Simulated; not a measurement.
Runs of the program on BaO. Symmetry: Fm-3m, No. 225, cubic system. The conventional cell has a = 5.500 Å, b = 5.500 Å, c = 5.500 Å, α = 90.00°, β = 90.00°, γ = 90.00°. Ba (site symmetry m-3m) has 6 O at 2.75 Å as nearest neighbours. O (site symmetry m-3m) is surrounded by 6 Ba at 2.75 Å.

| task | level | spin | cell | k mesh | cutoff (eV) | points for each segment of the path | gap on the mesh (eV) | pressure (GPa) | relaxed volume (Å³/atom) |
| --- | --- | --- | --- | --- | --- | --- | --- | --- | --- |
| band structure | r2SCAN | SOC, no magnetisation | as given | 6 × 6 × 6 | 500 | 14 | 2.26 | 1.9 | - |
| relaxation of cell and atoms | PBEsol+D3(BJ) | off | relaxed | 8 × 8 × 8 | 420 | - | 1.73 | 0.0 | 20.13 |
| relaxation of cell and atoms | PBEsol+D4 | off | relaxed | 8 × 8 × 8 | 420 | - | (a) | 0.0 | 20.43 |
| relaxation of cell and atoms | RPBE+D3(BJ) | off | relaxed | 8 × 8 × 8 | 420 | - | (b) | 0.0 | 17.85 |

Alike in all rows: potentials or basis built-in PAW; smearing fermi-dirac 0.05 eV.

Problem. Estimate the missing entries.

Solution. (a) 1.79; (b) 1.41.

Caveats: the PAW data sets come from PBE, with cores solved anew for the run's functional, which leaves a small shift of forces and pressure; the plane-wave basis is chosen anew once the cell has moved, so the energies of steps on either side of that aren't comparable (some runs); spin-orbit coupling is left out, which moves the levels of the heavy elements (some runs); the volume moved by -14 % from the deposited cell, more than functionals usually miss (some runs).

A k mesh can miss the band edges, and rows without SOC leave out spin-orbit coupling on Ba.

Runs at the PBE level aren't shown here.

Wall time of the runs with 2 atoms in the input: RPBE+D3(BJ) cell relaxation, 2.4 s; PBEsol+D3(BJ) cell relaxation, 2.6 s; PBEsol+D4 cell relaxation, 3 s; r2SCAN band structure with spin-orbit coupling, 9.8 s. They ran on 2 threads of Intel Xeon 6975P-C (Granite Rapids). Launch command: `dft run input.yaml --threads 2 --pin off --max-ram 5632MiB --backend cpu --events-out ev --progress --plain --runs-dir out`. This isn't a like-for-like benchmark. The hosts were shared with other jobs. The program was a development build.
